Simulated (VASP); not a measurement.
# Relaxation of the atoms: ionic step far too long

Each of these inputs has this fault, where another one for the same material works.

| Material | Functional | What happens |
|---|---|---|
| GaCuSe₂, P1 (no. 1) | PBE | stops: internal error in: us.F at line: 1398 internal ERROR SETYLM_AUG: 29 -62 34 34 28 1 -63 |
| SnTe, P1 (no. 1) | PBE | stops: internal error in: us.F at line: 1398 internal ERROR SETYLM_AUG: 4 -58 10 10 3 1 -59 |
| Au, P1 (no. 1) | PBE | stops: internal error in: us.F at line: 1398 internal ERROR SETYLM_AUG: -19 -30 5 5 -20 1 -31 |
| ZnS, P1 (no. 1) | SCAN | stops: internal error in: us.F at line: 1398 internal ERROR SETYLM_AUG: 1 -29 44 44 0 1 -30 |
| GaP, P1 (no. 1) | PBE | stops: internal error in: us.F at line: 1398 internal ERROR SETYLM_AUG: 4 -54 19 19 3 1 -55 |
| SiC, P1 (no. 1) | PBE | stops: internal error in: us.F at line: 1398 internal ERROR SETYLM_AUG: -18 -38 47 47 -19 1 -39 |
| BN, P1 (no. 1) | PBE | stops: internal error in: us.F at line: 1398 internal ERROR SETYLM_AUG: -25 -34 38 38 -26 1 -35 |
| CsPbCl₃, P1 (no. 1) | PBE | stops: internal error in: us.F at line: 1398 internal ERROR SETYLM_AUG: 46 -48 38 38 45 1 -49 |

The input for GaCuSe₂ that works:

INCAR:
```
ALGO = Normal
EDIFF = 1E-6
EDIFFG = -0.02
ENCUT = 350
IBRION = 2
ISIF = 2
ISMEAR = 0
KPAR = 8
LASPH = True
LCHARG = False
LREAL = False
LWAVE = False
NELM = 100
NSW = 150
POTIM = 0.5
PREC = Normal
SIGMA = 0.05
```

KPOINTS:
```
k-points
0
Gamma
  3 3 4
```

POSCAR:
```
GaCuSe2
1.0
   -2.8095500000      2.8095500000      5.5130000000
    2.8095500000     -2.8095500000      5.5130000000
    2.8095500000      2.8095500000     -5.5130000000
Se Ga Cu
4 2 2
Direct
    0.1313030000      0.6335150000      0.0136940000
    0.8824440000      0.8632950000      0.4931580000
    0.6273120000      0.1228480000      0.9986070000
    0.3722620000      0.3848590000      0.5032800000
    0.2384380000      0.7400680000      0.4875940000
    0.4921280000      0.5077230000      0.0065560000
    0.7403560000      0.2425880000      0.4858710000
    0.0157570000      0.0051050000      0.0112400000
```

Commands:
```
cat potpaw_PBE.64/Se/POTCAR potpaw_PBE.64/Ga_d/POTCAR potpaw_PBE.64/Cu/POTCAR > POTCAR
mpirun -np 8 vasp_std > vasp.out
```

Changes against the working input:
```
- IBRION = 2
- POTIM = 0.5
+ IBRION = 3
+ POTIM = 5.0
+ SMASS = 0.4
```

The faulty run was also given a lower NELM and NSW, to keep it short.

Cost: 24 timed runs behind this (inputs of 6 to 10 atoms; 8 unconverged or failed) lasted 11 s to 3.2 h of wall time each (median 2.5 min), on 4 to 8 MPI ranks of various AMD EPYC and Intel Xeon processors. Among them: PBE relaxation (7 runs, 6 to 10 atoms), 5.8 min to 3.2 h each on 8 MPI ranks; SCAN relaxation (8 atoms), 63 min on 4 MPI ranks. This isn't a like-for-like benchmark. The hosts were shared with other jobs.
